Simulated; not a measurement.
A plane-wave DFT run (scalar-relativistic PAW potentials unless the input names others): input and command.

```yaml
crystal:
  lattice:
    - [0.0, 4.0047645916, 4.0047645916]
    - [4.0047645916, 0.0, 4.0047645916]
    - [4.0047645916, 4.0047645916, 0.0]
  atoms:
    - { symbol: Sr, position: [0.5, 0.5, 0.5] }
    - { symbol: Sr, position: [0.75, 0.75, 0.75] }
    - { symbol: Pd, position: [0.125, 0.125, 0.125] }
    - { symbol: Pd, position: [0.625, 0.125, 0.125] }
    - { symbol: Pd, position: [0.125, 0.125, 0.625] }
    - { symbol: Pd, position: [0.125, 0.625, 0.125] }
basis:
  ecutwfc: 420
kpoints:
  mp_grid: { grid: [8, 8, 8] }
hamiltonian:
  xc: pbe
scf:
  occupations: { method: gaussian, width: 0.1 }
  mixing: { algorithm: anderson, beta: 1.5, ndim: 1, preconditioner: none }
  max_iter: 75
output:
  forces: true
  eigenvalues: true
  stress: true
```

```bash
dft run input.yaml --threads 1 --pin off --max-ram 2560MiB --backend cpu --events-out ev --progress --plain --runs-dir out
```

Question: Will this input run?

Answer: The program refuses it, because of mixing far too strong (scf.mixing: not typed → {"algorithm": "anderson", "beta": 1.5, "ndim": 1, "preconditioner": "none"}). Without that key it is accepted.

Abridged log:
```
Error: invalid value for `scf.mixing.beta`: must be finite and in (0, 1]; got 1.5
```